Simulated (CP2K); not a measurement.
Runs of CP2K 2026.2 on CaS (Oldhamite). It takes space group Fm-3m (No. 225, cubic). The conventional cell has a = 5.686 Å, b = 5.686 Å, c = 5.686 Å, α = 90.00°, β = 90.00°, γ = 90.00°. Ca (site symmetry m-3m) is surrounded by 6 S at 2.84 Å. S (site symmetry m-3m) is surrounded by 6 Ca at 2.84 Å. 

```csv
level,potentials or basis,smearing,EPS_DEFAULT,NGRIDS,points a segment of the path (NPOINTS),bands added on the path,CUTOFF of the grids,gap on the mesh (eV),pressure (GPa)
r2SCAN,"POTENTIAL_UZH Ca GTH-SCAN-q10, S GTH-SCAN-q6; TZVP-MOLOPT-SCAN-GTH basis",fermi-dirac 0.01 eV,1.0E-10,5,6,2,675 Ry,3.01,(b)
TB-mBJ,"POTENTIAL_UZH Ca GTH-PBE-q10, S GTH-PBE-q6; TZVP-MOLOPT-PBE-GTH basis",fermi-dirac 0.05 eV,1.0E-10,4,10,6,675 Ry,(a),-
PBEsol,"POTENTIAL_UZH Ca GTH-PBE-q10, S GTH-PBE-q6; TZVP-MOLOPT-PBE-GTH basis",fermi-dirac 0.01 eV,1.0E-10,5,6,2,450 Ry,2.49,-0.9
LDA,"GTH_POTENTIALS Ca GTH-PADE-q10, S GTH-PADE-q6; TZVP-MOLOPT-PBE-GTH basis",fermi-dirac 0.05 eV,1.0E-9,4,8,4,450 Ry,2.37,-3.4
```

Alike in all rows: task band structure; no spin polarisation; cell as given; k mesh 8 × 8 × 8.

Q: Fill in the values left out.

A: (a) 2.66; (b) 0.3.

Caveats: the basis of atomic orbitals isn't converged, which shifts pressures, moduli and gaps; the potentials were made for another functional, which shifts forces and pressure (some runs); this is a model potential without an energy functional, so only levels have meaning (some runs).

Wall-clock times with 2 atoms in the input: LDA band structure, 12 s; PBEsol band structure, 15 s; r2SCAN band structure, 46 s; TB-mBJ band structure, 1.7 min. They ran on one thread of Arm Neoverse V2. Launch command: `OMP_NUM_THREADS=1 cp2k.psmp -i cas_bands.inp -o cas_bands.out`. Each time covers all that its run computed. The hosts were shared with other jobs.
